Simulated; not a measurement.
**Electric field gradients in Al2ZnS4**

The cell is a Materials Project structure (computed, not necessarily an observed phase), atoms as given.

```xyz
14
Lattice="0.0000 5.0043 5.0043 5.0043 0.0000 5.0043 5.0043 5.0043 0.0000" Properties=species:S:1:pos:R:3 pbc="T T T"
Al    3.7532    3.7532    6.2554
Al    3.7532    6.2554    3.7532
Al    6.2554    6.2554    6.2554
Al    6.2554    3.7532    3.7532
Zn    2.5022    2.5022    2.5022
Zn    0.0000    0.0000    0.0000
S     3.8471    6.1616    6.1616
S     8.6637    8.6637    8.6637
S     3.8471    3.8471    3.8471
S     8.6637    6.3492    6.3492
S     6.3492    8.6637    6.3492
S     6.3492    6.3492    8.6637
S     6.1616    3.8471    6.1616
S     6.1616    6.1616    3.8471
```

Sites (sets of like atoms) are named by element and the number of their first atom in this list.

All values are calculated (DFT, PBE, plane waves and PAW, scalar-relativistic, 420 eV cutoff, Γ-centred 5×5×5 k-points, Fermi–Dirac smearing 0.02 eV), not measured.

Conventions: |V_zz| ≥ |V_yy| ≥ |V_xx|, η = (V_xx − V_yy)/V_zz, C_Q = eQV_zz/h.

Al-27: I = 5/2, Q = 146.6 mb; ⁶⁷Zn: I = 5/2, Q = 122.0 mb; S-33: I = 3/2, Q = -69.40 mb. Q values from Pyykkö, Mol. Phys. 116, 1328 (2018).

Task: What field gradients does the calculation give at each kind of site?

Result: 

```
site  atoms (order as listed)                     first shell  V_zz (10²¹ V/m²)     η  C_Q (MHz)
  Al               1, 2, 3, 4                   6 S at 2.41 Å             -0.20  0.00     -0.703
  Zn                     5, 6                   4 S at 2.33 Å              0.00     –          0
   S   7, 8, 9, 10, 11, 12, …  1 Zn at 2.33 Å, 3 Al at 2.41 Å              3.10  0.00      -5.20
```

An axis of threefold or higher order runs through Al and S, so V_zz lies along it and η is zero. Zn sits on a cubic site, where every gradient vanishes.

Timing: a run of the calculation behind this (14 atoms in its input) needed 6 s on one thread of AMD EPYC 9R45 (Zen 5). Launch command: `dft run input.yaml --threads 1 --pin off --max-ram 2560MiB --backend cpu --events-out ev --progress --plain --runs-dir out`. The host was shared, and the program was a development build.
